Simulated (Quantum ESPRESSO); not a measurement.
# Ta2Se: equation of state with PBEsol

Ta2Se:

```
Ta Se
1.0
     3.37500    0.00000    0.00000
     0.00000    3.37500    0.00000
     0.00000    0.00000    9.83200
Ta Se
4 2
Direct
  0.00000 0.50000 0.92240
  0.50000 0.00000 0.07760
  0.00000 0.50000 0.24470
  0.50000 0.00000 0.75530
  0.00000 0.50000 0.63350
  0.50000 0.00000 0.36650
```

```yaml
Program: Quantum ESPRESSO 7.5
Task: equation of state
Functional: PBEsol
Potentials_or_basis: GBRV 1.5 PBEsol
Cutoff: 762 eV
Density_cutoff: 6095 eV
k_mesh: 8 × 8 × 3
Occupations: fermi-dirac, width 0.05 eV
Spin: no spin polarisation
Mixing_beta: 0.5
Most_SCF_iterations: 120
SCF_threshold: 1.2e-09 Ry
```

- Equilibrium volume: 18.35 Å³/atom
- Bulk modulus at fixed shape and positions: 179 GPa
- Pressure derivative of the bulk modulus: 4.2

Energy against volume, from the lowest point:
```csv
volume (Å³/atom),energy (meV/atom)
17.546,21.22
17.919,5.81
18.292,0.00
18.665,2.82
19.039,13.40
19.412,30.96
19.785,54.81
```

All runs of the series together: 9.8 min on 2 threads of Arm Neoverse V2, on a shared host.

Caveat: the cell was scaled at fixed shape and fractional positions, which overstates the stiffness of a crystal with free parameters, most of all of layers and chains. The run has no spin-orbit coupling, so splittings on Ta are missing.
